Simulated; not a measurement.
Runs of the program on Si. It takes space group Fd-3m (No. 227, cubic). Conventional cell: a = 5.444 Å, b = 5.444 Å, c = 5.444 Å, α = 90.00°, β = 90.00°, γ = 90.00°. Si (site symmetry -43m) is surrounded by 4 Si at 2.36 Å.

| level | gap on the mesh (eV) | pressure (GPa) | relaxed volume (Å³/atom) |
| --- | --- | --- | --- |
| PBEsol | 0.51 | 0.0 | 20.06 |
| LDA | (a) | 0.0 | 19.70 |
| revPBE | (b) | 0.0 | (c) |
| BLYP | 0.91 | 0.0 | 21.16 |
| RPBE | 0.74 | 0.0 | 20.81 |

Alike in all rows: task relaxation of cell and atoms; potentials or basis built-in PAW; no spin polarisation; cell relaxed; k mesh 8 × 8 × 8; cutoff (eV) 420; smearing fermi-dirac 0.05 eV.

Problem. Estimate the missing entries.

Solution. (a) 0.49; (b) 0.71; (c) 20.72.

Caveats: the plane-wave basis is chosen anew once the cell has moved, so the energies of steps on either side of that aren't comparable; the PAW data sets come from PBE, with cores solved anew for the run's functional, which leaves a small shift of forces and pressure.

A k mesh can miss the band edges.

Runs at the PBE level aren't shown here.

Wall times with 2 atoms in the input: LDA cell relaxation, 1.7 s; PBEsol cell relaxation, 1.8 s; revPBE cell relaxation, 1.9 s; RPBE cell relaxation, 1.9 s; BLYP cell relaxation, 2.3 s. They ran on 2 threads of Arm Neoverse V1. This isn't a like-for-like benchmark. The hosts were shared, so the times are rough. The program was a development build.
